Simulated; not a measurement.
Which metal conducts best in a thin wire?

Plane-wave DFT, PBE, scalar-relativistic PAW potentials, cutoff 420 eV, no spin-orbit coupling; no spin polarisation. Relaxed crystals; Boltzmann transport at 300 K with one relaxation time τ for all states, on bands interpolated from the mesh shown (Fermi–Dirac smearing 0.15 eV in the self-consistent run).

| metal | k mesh | σ/τ xx, yy, zz (10²⁰ Ω⁻¹ m⁻¹ s⁻¹) | N(E_F) (states eV⁻¹ nm⁻³, both spins) |
| --- | --- | --- | --- |
| Rh (Fm-3m) | 20×20×20 | 19.71, 19.71, 19.71 | 95.1 |
| NbN (Fm-3m) | 16×16×16 | 19.72, 19.72, 19.72 | 45.1 |
| ZrS (Fm-3m) | 14×14×14 | 15.79, 15.79, 15.79 | 37.5 |
| Ti₃AlC₂ (P6_3/mmc) | 12×12×2 | 2.93, 2.93, 0.53 | 24.9 |
| Ru (P6_3/mmc) | 18×18×10 | 14.09, 14.09, 17.66 | 60.1 |
| W₃N₄ (Pm-3m) | 8×8×8 | 13.09, 13.09, 13.09 | 45.9 |

Task: Get the Fermi velocity and ρλ of each, along its best-conducting axis, without knowing τ.

Result: The trace of σ/τ is e²N(E_F)⟨v²⟩, which gives the root mean square velocity. With ρ = 1/((σ/τ)τ) and λ = vτ the time drops out: ρλ = v/(σ/τ).
| metal | v (10⁵ m/s) | ρλ (10⁻¹⁶ Ω m²) |
| --- | --- | --- |
| Rh (Fm-3m) | 6.23 | 3.2 |
| Ru (P6_3/mmc) | 6.90 | 3.9 |
| NbN (Fm-3m) | 9.04 | 4.6 |
| W₃N₄ (Pm-3m) | 7.31 | 5.6 |
| ZrS (Fm-3m) | 8.88 | 5.6 |
| Ti₃AlC₂ (P6_3/mmc) | 4.01 | 13.7 |

ρλ measures the inverse of the Fermi surface's area in k space (1/(ρλ) = e²S_F/(12π³ħ) for an isotropic metal), not the velocity: slow d electrons on a large surface can match fast s electrons. Copper's value in the literature is about 6.7×10⁻¹⁶ Ω m².

Task: How much resistivity do surfaces and grain boundaries add in a square wire 6 nm wide, with diffuse surfaces, grains as wide as the wire and a reflection coefficient of 0.3?

Result: In the common approximations to Fuchs–Sondheimer and Mayadas–Shatzkes, Δρ = ρλ [3(1 − p)/(4d) + 3R/(2D(1 − R))], with specularity p = 0, R = 0.3, and width d and grain size D both 6 nm, so Δρ = ρλ × 2.32×10⁸ m⁻¹: Rh (Fm-3m) 7.3 μΩ cm, Ru (P6_3/mmc) 9.1 μΩ cm, NbN (Fm-3m) 10.6 μΩ cm, W₃N₄ (Pm-3m) 13.0 μΩ cm, ZrS (Fm-3m) 13.1 μΩ cm, Ti₃AlC₂ (P6_3/mmc) 31.7 μΩ cm. The rise is smallest in Rh (Fm-3m). The wire's resistivity is this plus the bulk value, which needs phonon and disorder scattering and wasn't computed, so a small ρλ is needed but not enough: a wire metal must also be stable, stay ordered and resist electromigration and oxidation. One τ for all states gives, as a rule, a lower ρλ than one λ would, by some tens of per cent where velocities vary over the Fermi surface, which flatters d metals against copper, and the values hang on the mesh; the best axis of an anisotropic metal needs oriented grains, and the mean velocity understates λ along it.

Spin-orbit coupling, left out, matters for the members with heavy elements.

Cost: about 110 core-minutes for the runs cited, on Intel Xeon 6975P-C (Granite Rapids), AMD EPYC 9R45 (Zen 5), Arm Neoverse V1 and other processors (shared hosts).